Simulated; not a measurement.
Set up this calculation, as the native input.

* Task: single point
* Functional: HSE06 form with a typed share of exact exchange
* Potentials or basis: built-in PAW
* Cutoff: 420 eV (not typed: the program's choice for these potentials)
* k mesh: 4 × 4 × 4
* Occupations: fermi-dirac, width 0.05 eV
* Spin: no spin polarisation
* Screening (1/Å): 0.2
* Share of exact exchange: 0.25

Crystal: LuP.

```
Lu P
1.0
     0.00000    2.76186    2.76186
     2.76186    0.00000    2.76186
     2.76186    2.76186    0.00000
Lu P
1 1
Direct
  0.00000 0.00000 0.00000
  0.50000 0.50000 0.50000
```

The cell comes from a database or a generator and needn't be the stable form of this composition.

The input as run:

input

```
crystal:
  lattice:
    - [0.0, 2.7618574834, 2.7618574834]
    - [2.7618574834, 0.0, 2.7618574834]
    - [2.7618574834, 2.7618574834, 0.0]
  atoms:
    - { symbol: Lu, position: [0.0, 0.0, 0.0] }
    - { symbol: P, position: [0.5, 0.5, 0.5] }
hamiltonian:
  xc: { exchange: pbe, correlation: pbe, exx: { coeff: 0.25, omega: 0.2 } }
  pseudopotentials: { kind: paw }
kpoints:
  mp_grid: { grid: [4, 4, 4] }
scf:
  occupations: { method: fermi_dirac, width: 0.05 }
output:
  forces: true
  stress: true
  eigenvalues: true
```

Results of the run:

```json
{
  "Pressure": "0.7 GPa",
  "Band gap on the k mesh": "none (metal or under the smearing width)"
}
```

Caveat: the k mesh is coarse (spacing up to 0.49 Å⁻¹), so the values aren't converged, least of all with exact exchange; the PAW data sets come from PBE, with cores solved anew for the run's functional, which leaves a small shift of forces and pressure; the thresholds are loose for stress.

It took 24 s on 1 × NVIDIA H100 80GB HBM3 with 2 threads of AMD EPYC 7R13 Processor (Zen 3), on a shared host, peak memory 1.6 GiB.
